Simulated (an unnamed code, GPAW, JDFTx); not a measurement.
MnSe: programs and potentials compared

```xyz
2
Lattice="0.0000 2.9100 2.9100 2.9100 0.0000 2.9100 2.9100 2.9100 0.0000" Properties=species:S:1:pos:R:3 pbc="T T T"
Se    4.3650    4.3650    4.3650
Mn    0.0000    0.0000    0.0000
```

Alike in all runs: task single point; functional LDA; k mesh 8 × 8 × 8; occupations gaussian, width 0.02 eV; collinear spin, ferromagnetic start; no spin-orbit coupling. LDA stands for any of its common fits. Pressure is positive in compression and, in plane waves, holds the error of the finite cutoff.

```tsv
program and potentials	plane-wave cutoff (eV)	notes	band gap (eV)	pressure (GPa)	net moment per atom (μB)
unnamed code, all-electron LAPW, scalar-relativistic	-	-	?	?	?
GPAW, the program's PAW data sets (release 1.2.1) made for this functional	600	10.5 valence electrons an atom on average	no gap	-3.20	2.39
JDFTx, PseudoDojo-SR-LDA-0.4.1-standard with smoothed tails	1306	15.5 valence electrons an atom on average	no gap	-2.81	2.42
```

Q: Estimate from the other rows what the run with the unnamed code, all-electron LAPW, scalar-relativistic gave.

A: No band gap; pressure -3.00 GPa; net moment per atom 2.41 μB. The other rows, which needn't bracket it: pressure -3.20 to -2.81; net moment per atom 2.39 to 2.42.

Wall-clock times with 2 atoms in the input: LDA single point in the unnamed code, 21 s on 2 threads of Intel Xeon at 2.7 GHz. The hosts were shared, so the times are rough. The unnamed code was a development build.
